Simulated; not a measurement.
## SnO2 — O-17 NMR of the central transition

Cell: a Materials Project structure (computed, not necessarily an observed phase), atoms as given.

```cif
data_SnO2
_symmetry_space_group_name_H-M 'Pbcn'
_symmetry_Int_Tables_number 60
_cell_length_a 4.7351
_cell_length_b 5.7509
_cell_length_c 5.2471
_cell_angle_alpha 90.000
_cell_angle_beta 90.000
_cell_angle_gamma 90.000
loop_
_atom_site_label
_atom_site_type_symbol
_atom_site_symmetry_multiplicity
_atom_site_Wyckoff_symbol
_atom_site_fract_x
_atom_site_fract_y
_atom_site_fract_z
Sn Sn 4 c 0.5000 0.6654 0.7500
O O 8 d 0.7303 0.6071 0.0786
```

One atom of each set is listed.

All values are calculated (DFT, PBE, plane waves and PAW, scalar-relativistic, 420 eV cutoff, Γ-centred 5×4×5 k-points, Fermi–Dirac smearing 0.02 eV), not measured.

O-17 has I = 5/2 and Q = -25.58 mb (Pyykkö 2018); at 7.05 T its Larmor frequency is ν₀ = 40.7 MHz. Only the quadrupole interaction is simulated: positions count from each site's isotropic chemical shift, and J coupling is left out, as are shift anisotropy and dipolar coupling, which fast spinning averages.

Simulated pattern of one O site (fast magic-angle spinning, Gaussian broadening 0.5 kHz):

```json
{"offset (kHz)": "-16.95", "height": "0"}
{"offset (kHz)": "-16.40", "height": "1"}
{"offset (kHz)": "-15.84", "height": "8"}
{"offset (kHz)": "-15.29", "height": "9"}
{"offset (kHz)": "-14.74", "height": "9"}
{"offset (kHz)": "-14.19", "height": "9"}
{"offset (kHz)": "-13.63", "height": "10"}
{"offset (kHz)": "-13.08", "height": "10"}
{"offset (kHz)": "-12.53", "height": "14"}
{"offset (kHz)": "-11.98", "height": "30"}
{"offset (kHz)": "-11.42", "height": "36"}
{"offset (kHz)": "-10.87", "height": "40"}
{"offset (kHz)": "-10.32", "height": "44"}
{"offset (kHz)": "-9.77", "height": "53"}
{"offset (kHz)": "-9.21", "height": "86"}
{"offset (kHz)": "-8.66", "height": "100"}
{"offset (kHz)": "-8.11", "height": "77"}
{"offset (kHz)": "-7.56", "height": "70"}
{"offset (kHz)": "-7.00", "height": "68"}
{"offset (kHz)": "-6.45", "height": "68"}
{"offset (kHz)": "-5.90", "height": "71"}
{"offset (kHz)": "-5.35", "height": "78"}
{"offset (kHz)": "-4.80", "height": "97"}
{"offset (kHz)": "-4.24", "height": "97"}
{"offset (kHz)": "-3.69", "height": "74"}
{"offset (kHz)": "-3.14", "height": "64"}
{"offset (kHz)": "-2.59", "height": "58"}
{"offset (kHz)": "-2.03", "height": "53"}
{"offset (kHz)": "-1.48", "height": "49"}
{"offset (kHz)": "-0.93", "height": "34"}
{"offset (kHz)": "-0.38", "height": "3"}
{"offset (kHz)": "0.18", "height": "0"}
```

(1) Which |C_Q| and η does the pattern imply?

## Answers

(1) The pattern spans 15.4 kHz before broadening and its centre of gravity is at -6.65 kHz, which fixes P_Q; the places of the horns and steps fix η. That gives P_Q = 6.71 MHz, |C_Q| = 6.53 MHz and η = 0.42. The sign of C_Q can't be read from the pattern.

At O V_zz stands upright on the plane through its three neighbours (within 2°).

At this cell the PBE pressure is 7 GPa, so with PBE the cell would grow if it were relaxed. The entry's cell may itself be off. Without spin–orbit coupling (the program notes it for Sn) the gradients can shift by some per cent, and by up to a factor of two, as the program warns.

The run behind this (12 atoms in its input) took 10 s on one thread of AMD EPYC 9R14 (Zen 4). The command was `dft run input.yaml --threads 1 --pin off --max-ram 2560MiB --backend cpu --events-out ev --progress --plain --runs-dir out`. The host was shared, so the time is rough. The program was a development build.
